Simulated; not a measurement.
SrFe2As2:

```
Sr As Fe
1.0
    -1.96215    1.96215    6.18220
     1.96215   -1.96215    6.18220
     1.96215    1.96215   -6.18220
Sr As Fe
1 2 2
Direct
  0.00000 0.00000 0.00000
  0.64000 0.64000 0.00000
  0.36000 0.36000 0.00000
  0.75000 0.25000 0.50000
  0.25000 0.75000 0.50000
```

Program: an electronic-structure code. Alike in all runs: task single point; level PBE; potentials or basis built-in PAW; cell as given; cutoff (eV) 420; smearing fermi-dirac 0.05 eV. Hardware: 2 threads of Arm Neoverse V2 (shared host).

Problem. Order these runs on this cell by their wall time, lowest first.
A. spin off; k mesh 10 × 10 × 10
B. spin non-collinear, random start; k mesh 7 × 7 × 7
C. spin collinear, antiferromagnetic start; k mesh 10 × 10 × 10

Solution. A (12 s), C (78 s), B (230 s).

Caveats: the starting moments weren't kept (some runs).
